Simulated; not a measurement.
Crystal: SrSi.

```
Sr Si
1.0
     2.41500   -5.66500    0.00000
     2.41500    5.66500    0.00000
     0.00000    0.00000    4.04000
Sr Si
2 2
Direct
  0.36000 0.64000 0.25000
  0.64000 0.36000 0.75000
  0.06600 0.93400 0.25000
  0.93400 0.06600 0.75000
```

Base run:

* Program: an electronic-structure code
* Functional: LDA
* Potentials or basis: all-electron LAPW, scalar-relativistic
* Cutoff: 159 eV (chosen from the basis error)
* Basis error allowed: 0.002 eV/atom
* k mesh: 6 × 6 × 7
* Occupations: fermi-dirac, width 0.05 eV
* Spin: no spin polarisation

Its results: pressure -3.1 GPa; largest force 0.309 eV/Å.

**Question.** After a change of settings the same cell gave: pressure -0.1 GPa; largest force 0.337 eV/Å. Which change was it?
A. functional from LDA to PBEsol
B. functional from LDA to PBEsol; basis error allowed from 0.002 eV/atom to 0.001 eV/atom
C. functional from LDA to r2SCAN

**Answer.** C.

The runs don't all hold the same shells in valence.

Wall times with 4 atoms in the input: PBEsol single point, 20 s; LDA band structure, 26 s; PBEsol band structure, 27 s; r2SCAN band structure, 30 s. They ran on 2 threads of Arm Neoverse V1. Each time covers all that its run computed. The hosts were shared with other jobs. The program was a development build.
